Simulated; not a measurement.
Ti₂S: competing structures

The calculation used an electronic-structure code, DFT PBE, scalar-relativistic, plane waves, PAW. Settings: cutoff 420 eV, Γ-centred meshes no coarser than 0.19 Å⁻¹ for metals and 0.3 Å⁻¹ for insulators (2π included), Gaussian smearing.

Temperature and zero-point effects are left out. Larger cells and other orderings weren't all tried, so the list isn't exhaustive. For metals, differences of a few meV/atom aren't resolved. No run is spin-polarised.

```tsv
#	started from	space group	atoms	V (Å³/atom)	ΔE (meV/atom)	gap on mesh (eV)
1	database cell	Pnnm (No. 58)	36	14.7	0	0.00
2	3R molybdenite type	R3m (No. 160)	3	16.1	173	0.00
```

The lowest structure: Space group Pnnm (No. 58), orthorhombic, a = 11.362 Å, b = 14.028 Å, c = 3.323 Å. Ti on Wyckoff site g (4 atoms of the primitive cell) is coordinated by 4 S at 2.47–2.49 Å and 1 S at 2.83 Å (next Ti at 2.85 Å); Ti on Wyckoff site g (4 atoms of the primitive cell) has 3 S at 2.44–2.52 Å, 1 S at 2.74 Å and 2 Ti at 2.78 Å (next Ti at 2.89 Å); Ti on Wyckoff site g (4 atoms of the primitive cell) has 5 S at 2.45–2.48 Å; Ti on Wyckoff site g (4 atoms of the primitive cell) has 3 S at 2.51–2.61 Å and 4 Ti at 2.82–2.84 Å (next Ti at 2.95 Å); around Ti on Wyckoff site g (4 atoms of the primitive cell) lie 3 S at 2.44–2.51 Å and 2 Ti at 2.78 Å (next Ti at 2.85 Å). Its energy against the elements is -1.10 eV/atom. Energies over the elements count from the lowest elemental structures computed at the same level, with no empirical corrections.

Space group Pnnm (No. 58). a = 11.362 Å, b = 14.028 Å, c = 3.323 Å, α = 90.00°, β = 90.00°, γ = 90.00°
```json
{"atom": "Ti", "site": "4g", "symmetry": "..m", "x": "0.4130", "y": "0.7556", "z": "0.5000"}
{"atom": "Ti", "site": "4g", "symmetry": "..m", "x": "0.3807", "y": "0.0777", "z": "0.5000"}
{"atom": "Ti", "site": "4g", "symmetry": "..m", "x": "0.8097", "y": "0.2083", "z": "0.0000"}
{"atom": "Ti", "site": "4g", "symmetry": "..m", "x": "0.4696", "y": "0.3897", "z": "0.0000"}
{"atom": "Ti", "site": "4g", "symmetry": "..m", "x": "0.5887", "y": "0.0792", "z": "0.0000"}
{"atom": "Ti", "site": "4g", "symmetry": "..m", "x": "0.8464", "y": "0.9799", "z": "0.0000"}
{"atom": "S", "site": "4g", "symmetry": "..m", "x": "0.5673", "y": "0.7939", "z": "0.0000"}
{"atom": "S", "site": "4g", "symmetry": "..m", "x": "0.7546", "y": "0.5885", "z": "0.0000"}
{"atom": "S", "site": "4g", "symmetry": "..m", "x": "0.8149", "y": "0.8505", "z": "0.5000"}
```

The second: Space group R3m (No. 160), trigonal, a = 3.170 Å, c = 16.619 Å. Around Ti on Wyckoff site a (1 atom of the primitive cell) lie 3 S at 2.46 Å; Ti on Wyckoff site a (1 atom of the primitive cell) has 3 S at 2.48 Å; around S lie 6 Ti at 2.46–2.48 Å.

Time and hardware: 6 of the runs behind this (inputs of 2 to 36 atoms) needed 5.6 s to 14 min of wall time each (median 80 s), on 1 to 10 threads of various AMD EPYC, Arm Neoverse and Intel Xeon processors (where recorded). Launch command of the longest: `dft run input.yaml --threads 8 --pin off --max-ram 20480MiB --backend cpu --events-out ev --progress --plain --runs-dir out`. Some hosts were shared with other jobs. The program was a development build.
